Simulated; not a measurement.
BiTeBr:

```xyz
3
Lattice="4.3096 0.0000 0.0000 -2.1548 3.7322 0.0000 0.0000 0.0000 6.8078" Properties=species:S:1:pos:R:3 pbc="T T T"
Bi    0.0000    0.0000    0.0419
Te    0.0000    2.4882    1.7764
Br    2.1548    1.2441    4.9896
```

The cell is a database's computed one.

Program: an electronic-structure code. Alike in all runs: task band structure; no spin polarisation; cell as given; k mesh 7 × 7 × 4; smearing fermi-dirac 0.05 eV; basis error allowed 0.002 eV/atom.

Problem. Order these runs on this cell by their band gap on the k mesh, lowest first.
A. level PBEsol; potentials or basis all-electron LAPW, non-relativistic; cutoff (eV) 193
B. level PBEsol; potentials or basis all-electron LAPW, scalar-relativistic; cutoff (eV) 194
C. level r2SCAN; potentials or basis all-electron LAPW, scalar-relativistic; cutoff (eV) 194

Solution. A (0.75 eV), B (1.22 eV), C (1.57 eV).

Caveats: spin-orbit coupling is left out, which as a rule narrows the gap of such compounds by several tenths of an eV; relativity is left out, which matters for the heavier elements (some runs).

A k mesh can miss the band edges.

Not every run made on this cell is shown here.

Wall-clock times with 3 atoms in the input: r2SCAN band structure, 32 s on 2 threads of Arm Neoverse V2; PBEsol band structure (2 runs), 41 to 42 s each on 2 threads of Arm Neoverse V1. This isn't a like-for-like benchmark. The hosts were shared, so the times are rough. The program was a development build.
